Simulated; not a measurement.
# Si2Ni: the cost of one run

Program: an electronic-structure code. Level of theory: DFT r²SCAN, all-electron LAPW, scalar-relativistic unless said. These are calculated values, not measurements.

## Step 1: The starting structure

The structure is cubic, space group Fm-3m (No. 225). The conventional cell has a = 5.388 Å, b = 5.388 Å, c = 5.388 Å, α = 90.00°, β = 90.00°, γ = 90.00°. Si (site symmetry -43m) has 4 Ni at 2.33 Å as nearest neighbours. Around Ni (site symmetry m-3m) lie 8 Si at 2.33 Å.

Coordinates:

```
Si Ni
1.0
     0.00000    2.69390    2.69390
     2.69390    0.00000    2.69390
     2.69390    2.69390    0.00000
Si Ni
2 1
Direct
  0.25000 0.25000 0.25000
  0.75000 0.75000 0.75000
  0.00000 0.00000 0.00000
```

Cartesian axes are those of the input's lattice vectors. The structure goes back to a database entry.

## Step 2: Reference run, LAPW

input.yaml

```yaml
crystal:
  lattice:
    - [0.0, 2.69389817482, 2.69389817482]
    - [2.69389817482, 0.0, 2.69389817482]
    - [2.69389817482, 2.69389817482, 0.0]
  atoms:
    - { symbol: Si, position: [0.25, 0.25, 0.25] }
    - { symbol: Si, position: [0.75, 0.75, 0.75] }
    - { symbol: Ni, position: [0.0, 0.0, 0.0] }
kpoints:
  mp_grid: { grid: [10, 10, 10] }
scf:
  occupations: { method: fermi_dirac, width: 0.08 }
hamiltonian:
  xc: r2scan
  pseudopotentials: { kind: all_electron, lapw: { basis_error: 0.001 } }
phonons:
  qmesh: [2, 2, 2]
  qpath:
    path:
      - [0.0, 0.0, 0.0]
      - [0.5, 0.0, 0.5]
      - [0.625, 0.25, 0.625]
      - [0.375, 0.375, 0.75]
      - [0.0, 0.0, 0.0]
      - [0.5, 0.5, 0.5]
      - [0.5, 0.25, 0.75]
      - [0.5, 0.0, 0.5]
    npoints: 6
  temperatures: { t_min: 0, t_max: 1000, t_step: 100 }
```

The run is started by

```
> dft run input.yaml --threads 2 --pin off --max-ram 6144MiB --backend cpu --events-out ev --progress --plain --runs-dir out
```

What time and memory should one allow on 2 threads of Arm Neoverse V1, shared host?

About 18 min, with a peak of 1.7 GiB.
